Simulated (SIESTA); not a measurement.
Here is a SIESTA 5.4.2 calculation.

The input ZrSeS.fdf:

```
SystemName                      ZrSeS
SystemLabel                     ZrSeS
NumberOfSpecies                 3
NumberOfAtoms                   6
%block ChemicalSpeciesLabel
  1  34 Se
  2  40 Zr
  3  16 S
%endblock ChemicalSpeciesLabel

LatticeConstant                 1.0 Ang
%block LatticeVectors
     3.7500238339     0.0000000000     0.0000000000
    -1.8750119170     3.2476159049     0.0000000000
     0.0000000000     0.0000000000    24.2321087880
%endblock LatticeVectors
AtomicCoordinatesFormat         Fractional
%block AtomicCoordinatesAndAtomicSpecies
     0.3333333300     0.6666666600     0.3095066990  1  Se
     0.6666666700     0.3333333400     0.3761800593  2  Zr
     0.0000000000     0.0000000000     0.4331974566  3  S
     0.3333333300     0.6666666600     0.5668025434  1  Se
     0.6666666700     0.3333333400     0.6334759038  2  Zr
     0.0000000000     0.0000000000     0.6904933010  3  S
%endblock AtomicCoordinatesAndAtomicSpecies

%block kgrid.MonkhorstPack
    8   0   0  0.0
    0   8   0  0.0
    0   0   1  0.0
%endblock kgrid.MonkhorstPack
XC.Functional                   GGA
XC.Authors                      revPBE
PAO.BasisSize                   DZP
PAO.EnergyShift                 0.003 Ry
Mesh.Cutoff                     800 Ry
OccupationFunction              FD
ElectronicTemperature           0.05 eV
Slab.DipoleCorrection           vacuum
MaxSCFIterations                120
SCF.MustConverge                false
SCF.Mixer.Method                Pulay
SCF.Mixer.Weight                0.25
SCF.Mixer.History               8
SCF.DM.Tolerance                5.0e-05
SCF.H.Tolerance                 1.0e-03 eV
WriteForces                     true
Charge.Mulliken                 end
%block PAO.Basis
  Se 4
  n=4 0 2
    5.139 0.000
  n=4 1 2
    6.762 0.000
  n=3 2 2
    2.657 0.000
  n=4 2 1
    6.762
  Zr 5
  n=4 0 2
    3.497 0.000
  n=5 0 2
    9.077 0.000
  n=4 1 2
    4.057 0.000
  n=5 1 1
    9.077
  n=4 2 2
    7.341 0.000
%endblock PAO.Basis
```

Potentials or basis: PseudoDojo 0.4 standard (PBE files), DZP (energy shift 0.003 Ry; two zetas on semicore shells).

The run is started by

```console
$ siesta < ZrSeS.fdf > ZrSeS.out 2>&1
```

Question: Predict the band gap on the k mesh.

Answer: 0.62 eV, indirect (least direct gap 1.06 eV).

Question: What does it give for the largest force?

Answer: 0.663 eV/Å.

Stress tensor (GPa, compression positive):
```
1.31 0.00 0.00
0.00 1.31 0.00
0.00 0.00 1.90
```

Caveat: the potentials were made for another functional, which shifts forces and pressure; the basis of atomic orbitals isn't converged, which shifts pressures, moduli and gaps.

The revPBE single point behind this (6 atoms in its input) took 4.1 min on one thread of Arm Neoverse N1. The host was shared, so the time is rough.
